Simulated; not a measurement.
## TePd: all-electron results

```yaml
crystal:
  lattice:
    - [4.15210, 0.00000, 0.00000]
    - [-2.07605, 3.59582, 0.00000]
    - [0.00000, 0.00000, 5.67190]
  atoms:
    - { symbol: Te, position: [0.33333, 0.66667, 0.25000] }
    - { symbol: Te, position: [0.66667, 0.33333, 0.75000] }
    - { symbol: Pd, position: [0.00000, 0.00000, 0.00000] }
    - { symbol: Pd, position: [0.00000, 0.00000, 0.50000] }
```

Atom numbers follow the list: Te1, Te2, Pd3, Pd4.

Conventional cell: a = 4.152 Å, b = 4.152 Å, c = 5.672 Å, α = 90.00°, β = 90.00°, γ = 120.00°. Te (atom 1) is surrounded by 6 Pd at 2.79 Å. Pd (atom 3) has 6 Te at 2.79 Å and 2 Pd at 2.84 Å as nearest neighbours.

The cell is COD entry 9008909, as deposited and not checked against the literature; nothing was relaxed.

Spin polarisation is left out, and whether a magnetic state lies lower isn't shown here.

Spin–orbit coupling is left out, though it moves levels of the heavy atoms by tenths of an eV or more.

Levels of theory: DFT, PBE, all-electron LAPW, scalar-relativistic; DFT, PBE, PAW with the program's default frozen-core files, scalar-relativistic.

For LAPW: a Γ-centred 11×11×7 k mesh, Fermi–Dirac smearing of 0.03 eV, basis error target 1 meV/atom, no spin polarisation. PAW takes a cutoff of 420 eV at this cell. The runs share mesh, smearing and spin set-up. Values come from LAPW unless marked.

- Pressure at this cell: 4.56 GPa
- Band gap: none: bands cross the Fermi level, a metal
- Stress xx, yy, zz (compression positive): 4.76, 4.76, 4.17 GPa
- Density of states at the Fermi level (0.2 eV bin): 1.75 states/eV per cell
- Löwdin charges (with 0.48 e of the cell spilling out of the atomic basis, so their sizes and signs hang on that basis): Te1 -0.42, Pd3 0.66 e
- Bader charges (from the PAW run): Te1 +0.19, Pd3 -0.19 e
- Volume per atom: 21.17 Å³

Time and hardware: of two timed runs behind this (inputs of 4 atoms), the shorter took 32 s of wall time and the longer 62 s, on one thread (processor not recorded). Launch command: `dft run input.yaml --threads 1 --pin off --max-ram 3072MiB --backend cpu --events-out ev --progress --plain --runs-dir out`. The program was a development build.
